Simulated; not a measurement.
## Sensitivity of the gradients in LaSb12Os4 to the input

This input was run with an electronic-structure code:

```yaml
crystal:
  lattice:
    - [-4.6831026083, 4.6831026083, 4.6831026083]
    - [4.6831026083, -4.6831026083, 4.6831026083]
    - [4.6831026083, 4.6831026083, -4.6831026083]
  atoms:
    - { symbol: La, position: [0.0, 0.0, 0.0] }
    - { symbol: Sb, position: [0.34038957, 0.15736071, 0.49775028] }
    - { symbol: Sb, position: [0.65961043, 0.84263929, 0.50224972] }
    - { symbol: Sb, position: [0.65961043, 0.15736071, 0.81697114] }
    - { symbol: Sb, position: [0.34038957, 0.84263929, 0.18302886] }
    - { symbol: Sb, position: [0.18302886, 0.34038957, 0.84263929] }
    - { symbol: Sb, position: [0.81697114, 0.65961043, 0.15736071] }
    - { symbol: Sb, position: [0.50224972, 0.65961043, 0.84263929] }
    - { symbol: Sb, position: [0.49775028, 0.34038957, 0.15736071] }
    - { symbol: Sb, position: [0.84263929, 0.50224972, 0.65961043] }
    - { symbol: Sb, position: [0.15736071, 0.49775028, 0.34038957] }
    - { symbol: Sb, position: [0.84263929, 0.18302886, 0.34038957] }
    - { symbol: Sb, position: [0.15736071, 0.81697114, 0.65961043] }
    - { symbol: Os, position: [0.0, 0.0, 0.5] }
    - { symbol: Os, position: [0.5, 0.5, 0.5] }
    - { symbol: Os, position: [0.0, 0.5, 0.0] }
    - { symbol: Os, position: [0.5, 0.0, 0.0] }
kpoints:
  mp_grid: { grid: [5, 5, 5] }
scf:
  occupations: { method: fermi_dirac, width: 0.2 }
  convergence: { dr2_threshold: 1.0e-09 }
hamiltonian:
  xc: pbe
  pseudopotentials: { kind: paw }
output:
  forces: true
  stress: true
  populations: true
  efg:
    quadrupole_moments_barn: { La: 0.206, Sb: -0.543, Os: 0.856 }
    contact_densities: true
basis:
  ecutwfc: "400 eV"
```

It converged. Of its output the block on the nuclei alone is shown, without the SCF iterations, energies, forces and stress (one atom of each set):

```
--- PAW observables at the nuclei: V_zz in 10²¹ V/m², potentials from the cell's mean, atoms counted from 1 ---
  atom   1  La V_zz =    -0.000000   η = 0.0000   by run symmetry: forbidden   C_q = -0.0000 MHz
            electrostatic potential = -9878.406308 V   contact ρ = 2247044.505592 e/Å³
  atom   2  Sb V_zz =   -19.950377   η = 0.4249   by run symmetry: allowed   C_q = +261.9421 MHz
            electrostatic potential = -8414.415514 V   contact ρ = 1350074.405876 e/Å³
  atom  14  Os V_zz =    +9.198417   η = 0.0000   by run symmetry: allowed   C_q = +190.3887 MHz
            electrostatic potential = -15455.255303 V   contact ρ = 10311428.768449 e/Å³
```

**Question.** Can these gradients be trusted, and how do they compare with a run on standard settings?

**Answer.** Not as converged values. Against the standard input the change is `basis.ecutwfc`: not typed → 400 eV; `scf.occupations.width`: 0.05 → 0.2; `scf.convergence.dr2_threshold`: not typed → 1e-09. A site carries the number of its first atom; V_zz in 10²¹ V/m².

```csv
site,atom,V_zz standard,η standard,V_zz here,η here
Sb,2,-19.98,0.42,-19.95,0.42
Os,14,11.62,0.00,9.20,0.00
```

The largest change of V_zz is on Os, from 11.62 to 9.20. In per cent, |V_zz| changes by 0 on Sb, -21 on Os (all sites that start above 2). Sites without a gradient aren't listed. SCF iterations: 7 and 9. New warnings: cutoff below recommended. In the changed run the cutoff of 400 eV lies below the one recommended for these PAW files and the smearing of 0.20 eV is wide against a gap of 0.0 eV, so its values aren't converged ones.

On the reference run: The run finds no gap above 0.1 eV (a metal, or nearly one), so the gradients can move by 10 % or more with the k-mesh. Spin–orbit coupling is left out, which by the program's warning shifts gradients at and beside heavy atoms such as Os by some per cent, and by up to a factor of two. With these PAW files V_zz is typically within 2 to 3 % of all-electron values, but misses above 10 % occur on Sb.

Cost: of two timed runs behind this (inputs of 17 atoms), the shorter took 80 s of wall time and the longer 85 s, on one thread of Arm Neoverse V2. Launch command: `dft run input.yaml --threads 1 --pin off --max-ram 2560MiB --backend cpu --events-out ev --progress --plain --runs-dir out`. The hosts were shared, and the program was a development build.
